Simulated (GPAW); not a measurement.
The system is TaS2.

```
Ta S
1.0
     3.35000    0.00000    0.00000
    -1.67500    2.90119    0.00000
     0.00000    0.00000    5.86000
Ta S
1 2
Direct
  0.00000 0.00000 0.00000
  0.66667 0.33333 0.75000
  0.33333 0.66667 0.25000
```

```yaml
Program: GPAW 26.7.0
Task: relaxation of cell and atoms
Functional: revPBE
Dispersion: D3
Potentials_or_basis: the program's PAW data sets (release 1.2.1) made for this functional
Cutoff: 600 eV
Basis: pw
k_mesh: 7 × 7 × 4
Occupations: fermi-dirac, width 0.05 eV
Spin: no spin polarisation
```

At the start: pressure 8.3 GPa; volume 18.98 Å³/atom.

Q: Where does the relaxation end?

A: Over 37 steps the energy falls by 38.9 meV/atom and the volume is 19.10 Å³/atom (+0.6 %); space group P-3m1 (No. 164, to 0.05 Å).

The path:
| step | energy change (eV) | largest force (eV/Å) | pressure (GPa) | volume (Å³) |
| --- | --- | --- | --- | --- |
| 1 | 0.0000 | 1.4115 | 8.27 | 56.95 |
| 2 | -0.0585 | 0.9786 | 5.38 | 57.51 |
| 3 | -0.1085 | 0.2858 | 0.89 | 58.45 |
| 4 | -0.0971 | 0.4238 | -3.50 | 59.44 |
| 5 | -0.0993 | 0.3904 | -3.28 | 59.38 |
| 6 | -0.1032 | 0.3255 | -2.86 | 59.25 |
| 7 | -0.1076 | 0.2333 | -2.27 | 59.08 |
| 8 | -0.1113 | 0.1194 | -1.52 | 58.86 |
| 9 | -0.1133 | 0.0080 | -0.68 | 58.61 |
| 10 | -0.1131 | 0.1349 | 0.19 | 58.35 |
| 11 | -0.1131 | 0.1335 | 0.18 | 58.35 |
| 12 | -0.1132 | 0.1301 | 0.16 | 58.35 |
| 13 | -0.1133 | 0.1253 | 0.13 | 58.35 |
| 14 | -0.1134 | 0.1191 | 0.10 | 58.36 |
| 15 | -0.1135 | 0.1116 | 0.06 | 58.36 |
| 16 | -0.1136 | 0.1029 | 0.01 | 58.36 |
| 17 | -0.1137 | 0.0932 | -0.04 | 58.37 |
| 18 | -0.1139 | 0.0813 | -0.11 | 58.37 |
| 19 | -0.1140 | 0.0678 | -0.18 | 58.37 |
| 20 | -0.1142 | 0.0527 | -0.26 | 58.37 |
| 21 | -0.1143 | 0.0369 | -0.34 | 58.36 |
| 22 | -0.1145 | 0.0215 | -0.41 | 58.35 |
| 23 | -0.1146 | 0.0081 | -0.46 | 58.32 |
| 24 | -0.1148 | 0.0017 | -0.48 | 58.28 |
| 25 | -0.1150 | 0.0061 | -0.46 | 58.22 |
| 26 | -0.1152 | 0.0040 | -0.40 | 58.15 |
| 27 | -0.1155 | 0.0051 | -0.28 | 58.05 |
| 28 | -0.1158 | 0.0199 | -0.13 | 57.93 |
| 29 | -0.1159 | 0.0350 | 0.04 | 57.80 |
| 30 | -0.1161 | 0.0418 | 0.15 | 57.68 |
| 31 | -0.1164 | 0.0342 | 0.17 | 57.57 |
| 32 | -0.1166 | 0.0108 | 0.07 | 57.48 |
| 33 | -0.1167 | 0.0198 | -0.08 | 57.41 |
| 34 | -0.1167 | 0.0324 | -0.13 | 57.32 |
| 35 | -0.1167 | 0.0291 | -0.11 | 57.32 |
| 36 | -0.1167 | 0.0230 | -0.08 | 57.31 |
| 37 | -0.1167 | 0.0147 | -0.03 | 57.30 |

Final structure:
```yaml
crystal:
  lattice:
    - [3.36997, 0.00000, 0.00000]
    - [-1.68498, 2.91848, 0.00000]
    - [0.00000, 0.00000, 5.82653]
  atoms:
    - { symbol: Ta, position: [0.00000, 0.00000, 0.00000] }
    - { symbol: S, position: [0.66667, 0.33333, 0.73633] }
    - { symbol: S, position: [0.33333, 0.66667, 0.26367] }
```

Caveat: the real-space grid changes only in steps as the cell moves.

Run time: the revPBE+D3 cell relaxation behind this (3 atoms in its input) needed 8.3 min of wall time on one thread of Intel Xeon Platinum 8488C (Sapphire Rapids). The host was shared, so the time is rough.
